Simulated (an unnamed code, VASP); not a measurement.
# EuS in VASP and in the unnamed code

```
CELL_PARAMETERS angstrom
0.00000 2.97850 2.97850
2.97850 0.00000 2.97850
2.97850 2.97850 0.00000
ATOMIC_POSITIONS crystal
Eu 0.00000 0.00000 0.00000
S 0.50000 0.50000 0.50000
```

Alike in both runs: task relaxation of cell and atoms; functional PBEsol; dispersion D4; k mesh 8 × 8 × 8; occupations fermi-dirac, width 0.05 eV; collinear spin, ferromagnetic start.

```csv
,VASP,unnamed code
version,VASP 6.6.1,unnamed code
potentials or method,"VASP PAW PBE potentials, release 64 (Eu, S)",unnamed-code PAW
plane-wave cutoff (eV),600,420
valence electrons in the cell,23,23
```

The unnamed code gave:

- net moment per atom (μB): 3.45
- size of the moment on the site where the two differ most (μB): 6.63
- relaxed volume (Å³/atom): 22.96
- relaxed cell length with the largest relative difference (Å): 4.020
- energy change over the relaxation (meV/atom): -80

Problem. Which values does VASP return?

Solution. net moment per atom (μB): 3.44; size of the moment on the site where the two differ most (μB): 6.52; relaxed volume (Å³/atom): 22.85; relaxed cell length with the largest relative difference (Å): 4.013; energy change over the relaxation (meV/atom): -86.

Site moments also hang on the region over which each program counts them.

Caveats: spin-orbit coupling is left out, which moves the levels of the heavy elements; a cell with one magnetic atom can't hold antiferromagnetic order, which such compounds often take; without U or exact exchange the f levels are misplaced, which can close gaps and shift moments and volumes; the PAW data sets were made with another functional, which shifts forces and pressure a little (VASP); the volume moved by -14 % from the deposited cell, more than functionals usually miss (VASP); pairwise dispersion overbinds metals, which lowers pressure and volume (VASP); the plane-wave basis is chosen anew once the cell has moved, so the energies of steps on either side of that aren't comparable (unnamed code). The state reached can hang on the start; a lower one may exist. With open d or f shells a metallic result of PBEsol can be an artefact of self-interaction; +U or a hybrid may open a gap.

Run times:

|  | VASP | unnamed code |
| --- | --- | --- |
| wall time | not given | 11 s |
| run on | 1 core | 2 threads |
| processor | Intel Xeon Platinum 8488C (Sapphire Rapids) | Arm Neoverse V1 |
| launch command | `mpirun -np 1 vasp_std > vasp.out` | `dft run input.yaml --threads 2 --pin off --max-ram 5632MiB --backend cpu --events-out ev --progress --plain --runs-dir out` |

Each run was timed once on a host shared with other jobs, which can slow it. The unnamed code's time covers its whole relaxation, of 5 steps. The unnamed code was a development build. These times show the scale of the cost.
